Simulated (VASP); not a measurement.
Crystal: LaTe.

```xyz
2
Lattice="0.0000 3.2180 3.2180 3.2180 0.0000 3.2180 3.2180 3.2180 0.0000" Properties=species:S:1:pos:R:3 pbc="T T T"
La    0.0024   -0.0029   -0.0225
Te    3.2244    3.2304    3.2335
```

The cell isn't the ideal one: atoms moved at random, drawn with an rms of 0.02 Å.

| Property | Result |
| --- | --- |
| Program | VASP 6.6.1 |
| Task | relaxation of cell and atoms |
| Functional | vdW-DF |
| Potentials or basis | VASP PAW PBE potentials, release 64 (La, Te) |
| Cutoff | 600 eV |
| k mesh | 7 × 7 × 7 |
| Occupations | gaussian, width 0.05 eV |
| Spin | no spin polarisation |

At the start: pressure 4.1 GPa; volume 33.32 Å³/atom.

**Question.** Where does the relaxation end?

**Answer.** Over 6 steps the energy falls by 31.3 meV/atom and the volume is 35.74 Å³/atom (+7.3 %); space group Fm-3m (No. 225, to 0.05 Å).

The path:
```
step  energy change (eV)  largest force (eV/Å)  pressure (GPa)  volume (Å³)
   1              0.0000                0.2501            4.07        66.65
   2             -0.0358                0.0688           -2.17        75.15
   3             -0.0608                0.1278           -0.06        71.62
   4             -0.0620                0.0727           -0.03        71.56
   5             -0.0625                0.0154            0.01        71.50
   6             -0.0625                0.0017            0.01        71.48
```

Final structure:
```cif
data_structure
_symmetry_space_group_name_H-M 'P 1'
_symmetry_Int_Tables_number 1
_cell_length_a 4.6576
_cell_length_b 4.6582
_cell_length_c 4.6585
_cell_angle_alpha 60.010
_cell_angle_beta 60.006
_cell_angle_gamma 60.010
_cell_volume 71.48
loop_
_atom_site_label
_atom_site_type_symbol
_atom_site_fract_x
_atom_site_fract_y
_atom_site_fract_z
_atom_site_occupancy
La1 La 0.99943 0.99940 0.00199 1
Te1 Te 0.49958 0.49939 0.50195 1
```

Caveat: the PAW data sets were made with another functional, which shifts forces and pressure a little.

Timing: the vdW-DF cell relaxation behind this (2 atoms in its input) took 14 min (wall time) on one MPI rank of Intel Xeon Platinum 8375C (Ice Lake). Launch command: `mpirun -np 1 vasp_std > vasp.out`. The host was shared with other jobs, which can slow a run.
